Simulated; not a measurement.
Nb3Au under changes of volume

One of the cells (17.729 Å³/atom); the others are scaled copies at fixed shape and fractional positions:

```xyz
8
Lattice="5.2150 0.0000 0.0000 0.0000 5.2150 0.0000 0.0000 0.0000 5.2150" Properties=species:S:1:pos:R:3 pbc="T T T"
Au    2.6075    2.6075    2.6075
Au    0.0000    0.0000    0.0000
Nb    0.0000    2.6075    1.3037
Nb    0.0000    2.6075    3.9112
Nb    2.6075    1.3037    0.0000
Nb    3.9112    0.0000    2.6075
Nb    2.6075    3.9112    0.0000
Nb    1.3037    0.0000    2.6075
```

```yaml
Program: an electronic-structure code
Functional: PBEsol
Potentials_or_basis: built-in PAW
Cutoff: "420 eV (not typed: the program's choice for these potentials)"
k_mesh: 5 × 5 × 5
Occupations: fermi-dirac, width 0.05 eV
Spin: no spin polarisation
```

| volume (Å³/atom) | energy over the lowest point (meV/atom) | pressure (GPa) |
| --- | --- | --- |
| 16.665 | 17.65 | 8.8 |
| 17.019 | 3.83 | 4.1 |
| 17.374 | 0.00 | -0.2 |
| 17.729 | 5.08 | -4.0 |
| 18.083 | 18.15 | -7.5 |
| 18.438 | ? | ? |
| 18.792 | 64.96 | -13.3 |

Task: What does the run at 18.438 Å³/atom give?

Result: Energy over the lowest point 38.36 meV/atom; pressure -10.5 GPa.

Worked out: A Birch-Murnaghan fit of order 3 (a polynomial in V^(-2/3)) to the other rows has its minimum at 17.34 Å³/atom with B0 = V·E''(V) = 199 GPa and B' = 4.5. It gives 38.39 meV/atom at 18.438 Å³/atom, against the run's 38.36, and -dE/dV = -10.6 GPa, against -10.5.

Energies are extrapolated to zero smearing.

Caveats: the PAW data sets come from PBE, with cores solved anew for the run's functional, which leaves a small shift of forces and pressure.

Timing: 7 timed runs behind this (PBEsol single point; inputs of 8 atoms) took 1.9 to 3.4 s of wall time each (median 2.8 s), on 4 threads of Arm Neoverse V1. Launch command: `dft run input.yaml --threads 4 --pin off --max-ram 11264MiB --backend cpu --events-out ev --progress --plain --runs-dir out`. The hosts were shared, and the program was a development build.
